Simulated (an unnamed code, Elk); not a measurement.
Core levels of ThS

```yaml
crystal:
  lattice:
    - [0.00000, 2.84100, 2.84100]
    - [2.84100, 0.00000, 2.84100]
    - [2.84100, 2.84100, 0.00000]
  atoms:
    - { symbol: Th, position: [0.00000, 0.00000, 0.00000] }
    - { symbol: S, position: [0.50000, 0.50000, 0.50000] }
```

Atoms are numbered in the order listed.

The cell is COD entry 9008744, as deposited and not checked against the literature; nothing was relaxed.

Theory: DFT, PBE, all-electron APW+lo, Dirac cores, scalar-relativistic bands (Elk 11.2.3 with local patches).

Numerical set-up: a Γ-centred 7×7×7 k mesh, Fermi–Dirac smearing of 0.0272 eV, R·Kmax = 8 on the mean sphere radius, lmax = 10, no spin polarisation; local orbitals for empty d or f shells were added to the species files; the unnamed code's LAPW agrees with Elk's plain run of this crystal in finding no gap (where the two part, Elk's levels and gaps are left out).

Levels are Kohn–Sham eigenvalues in eV below the Fermi level. Cores are solved by the Dirac equation on point nuclei, without Breit or QED terms; the bands are scalar-relativistic. These are initial-state values: measured binding energies are usually larger (except deep s levels of the heaviest atoms), while splittings and shifts carry over better.

Th1 (sphere radius 2.85 bohr, 87.28 e inside): 1s 109812.3, 2s 20335.1, 2p1/2 19589.5, 2p3/2 16154.5, 3s 5090.7, 3p1/2 4753.1, 3p3/2 3966.3, 3d3/2 3429.5, 3d5/2 3268.1, 4s 1275.02, 4p1/2 1124.19, 4p3/2 921.40, 4d3/2 680.49, 4d5/2 643.01, 4f5/2 327.03, 4f7/2 317.47, 5s 275.72, 5p1/2 218.39, 5p3/2 171.96

Task: List the core levels of S2.

Result: 1s 2401.0, 2s 207.13, 2p1/2 152.75, 2p3/2 151.49.

Task: What are the spin–orbit splittings of the core shells of Th1?

Result: 2p 3435.0 eV, 3p 786.8 eV, 3d 161.4 eV, 4p 202.8 eV, 4d 37.5 eV, 4f 9.6 eV, 5p 46.4 eV.

Wall-clock times with 2 atoms in the input: unnamed code, 6 s on one thread (processor not recorded). The unnamed code was a development build.
